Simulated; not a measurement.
## Notes on PdF2

```xyz
6
Lattice="4.8970 0.0000 0.0000 0.0000 4.8970 0.0000 0.0000 0.0000 3.3438" Properties=species:S:1:pos:R:3 pbc="T T T"
Pd    0.0000    0.0000    0.0000
Pd    2.4485    2.4485    1.6719
F     1.4789    1.4789    0.0000
F     0.9696    3.9274    1.6719
F     3.4181    3.4181    0.0000
F     3.9274    0.9696    1.6719
```

The numbers come from plane-wave PAW DFT: r2SCAN, no spin polarisation, 500 eV, 7×7×10 Γ-centred k points, fermi-dirac occupations (width 0.1 eV). Nothing was relaxed.

Q: Where is the largest force?

A: The largest is on F4 (and as large on other atoms): 0.11 eV/Å, components (0.08, -0.08, 0.00). It makes 0° with the line to a nearest neighbour, Pd2 at 2.09 Å, pointing towards it.

Q: Is the cell too large or too small?

A: The pressure is 2.9 GPa (compression positive), so with the atoms held at these fractions the cell would first expand. The principal stresses 1.7, 1.7, 5.3 GPa differ, so its shape would change too.

Q: What happens at the Fermi level?

A: It is a metal, with about 4.4 states/eV a cell as the mean within 0.25 eV of the Fermi level, mostly Pd d (72 %) and F p (25 %).

Q: Describe some of the short contacts.

A: Pd–F at 2.09 Å: least valence density 0.54 e/Å³ and ELF 0.12 there. Both are smooth PAW fields, read partly inside the augmentation spheres.

Origin: a database entry at a rescaled volume. Caveats: many states at the Fermi level without spin polarisation, so a magnetic state may lie lower.

Cost: the run behind this (6 atoms in its input) took 66 s of wall time on one thread (processor not recorded). The program was a development build.
